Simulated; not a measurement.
# How the functional moves the response of ScCu (Pm-3m) (PBEsol, r²SCAN)

```
Sc Cu
1.0
     3.20942    0.00000    0.00000
     0.00000    3.20942    0.00000
     0.00000    0.00000    3.20942
Sc Cu
1 1
Direct
  0.50000 0.50000 0.50000
  0.00000 0.00000 0.00000
```

This cell (16.53 Å³ an atom) was relaxed by PAW under PBEsol, and each functional gets its own cell relaxed so. Quantity: elastic moduli (Hill averages, relaxed ions; θ_D from sound speeds over directions).

Runs: (1) PBEsol, all-electron LAPW, scalar-relativistic; k mesh 14×14×14, strains of ±0.005, Fermi-Dirac smearing of 0.050 eV, basis error target 0.5 meV/atom. (2) r²SCAN, all-electron LAPW, scalar-relativistic; k mesh 14×14×14, strains of ±0.008, Fermi-Dirac smearing of 0.050 eV, basis error target 1 meV/atom.

Under PBEsol: B = 98.5 GPa, G = 41.6 GPa, C11 = 138 GPa, C44 = 52.1 GPa, ν = 0.315, θ_D = 360 K.

Which way does r²SCAN move the volume, and by how much?

a = 3.237 Å, 16.96 Å³ an atom: 2.6 % larger.

What does r²SCAN give for these quantities?

```tsv
quantity	PBEsol	r²SCAN	change
B	98.5 GPa	95.9 GPa	-3 %
G	41.6 GPa	38.2 GPa	-8 %
C11	138 GPa	133 GPa	-4 %
C44	52.1 GPa	47.2 GPa	-9 %
ν	0.315	0.324	+3 %
θ_D	360 K	346 K	-4 %
```

Caveats: responses of metals move with mesh and smearing.

Wall times with 2 atoms in the input: r2SCAN elastic-constant run, 9.9 min on one thread of Arm Neoverse V2; PBEsol elastic-constant run, 18 min on one thread of Arm Neoverse N1. This isn't a like-for-like benchmark. The hosts were shared, so the times are rough. The program was a development build.
